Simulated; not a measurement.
A series in volume per atom on Pb

All results are calculated. Periodic Kohn-Sham DFT of a crystal at fixed atoms; pressure and stress are positive in compression; the energy is the free energy less that of spherical unpolarised free atoms; site moments are those in the method's own spheres, positive along +z.

Cell of the first row (space group P6_3/mmc, No. 194):
```
Pb
1.0
      3.4096     0.0000     0.0000
     -1.7048     2.9528     0.0000
      0.0000     0.0000     5.4769
Pb
2
Direct
  0.33333 0.66667 0.25000
  0.66667 0.33333 0.75000
```

Settings of every row: method all-electron LAPW; functional PBE; relativity scalar; k mesh 14x14x8; filling fermi-dirac; smearing width 0.08 eV; basis error target 0.5 meV/atom; nucleus gaussian.

Atom start moment: 0 on all atoms.

Limits: no spin-orbit coupling on heavy atoms.

| row | volume per atom (Å³) | energy less free atoms (eV/atom) | pressure (GPa) |
| --- | --- | --- | --- |
| 1 | 27.57 | -3.4491 | 8.135 |
| 2 | 28.727 | -3.4972 | 5.29 |
| 3 | 29.314 | -3.5143 | 4.072 |
| 4 | 29.9 | ? | ? |
| 5 | 31.073 | -3.5419 | 1.122 |

Question: what energy less free atoms and pressure should row 4 give?

Worked fit of energy less free atoms. Take u = (V_r/V)^(2/3) − 1 with V_r = 29.02 Å³ an atom, which is twice the finite (Eulerian) strain; such expansions in the strain, on which the Birch-Murnaghan equation of state is built, carry the rest volume and the bulk modulus. The shown rows have u = 0.03476, 0.00679, -0.0067, -0.04455. Least squares give energy less free atoms = −3.50629 + 1.2743 × u + 10.664 × u² eV/atom; a straight line predicts inner rows, each left out in turn, worse (root mean square 0.011 against 0.00011 eV/atom). The rows lie off it by 0.0000, -0.0001, 0.0000, 0.0000. The withheld row has u = -0.01972, so the fit gives −3.50629 + 1.2743 × (-0.01972) + 10.664 × (-0.01972)² = -3.5273 eV/atom.

The calculation gave -3.5272 eV/atom. The fit lies 0.0001 eV/atom (0.11 % of the column's range) below it, one unit of the last digit.

Worked fit of pressure. Take u = (V_r/V)^(2/3) − 1 with V_r = 29.02 Å³ an atom, which is twice the finite (Eulerian) strain; such expansions in the strain, on which the Birch-Murnaghan equation of state is built, carry the rest volume and the bulk modulus. The shown rows have u = 0.03476, 0.00679, -0.0067, -0.04455. Least squares give pressure = 4.6655 + 90.907 × u + 255.45 × u² GPa; a straight line predicts inner rows, each left out in turn, worse (root mean square 0.26 against 0.009 GPa). The rows lie off it by 0.001, -0.005, 0.004, -0.001 (root mean square 0.0033 GPa). The withheld row has u = -0.01972, so the fit gives 4.6655 + 90.907 × (-0.01972) + 255.45 × (-0.01972)² = 2.972 GPa.

The calculation gave 2.981 GPa. The fit lies 0.009 GPa (0.13 % of the column's range) below it; its largest miss of a shown row is 0.005 GPa.

Timing: 5 timed runs behind this (inputs of 2 atoms) took 24 to 33 s of wall time each (median 27 s), on one thread (processor not recorded). The program was a development build.
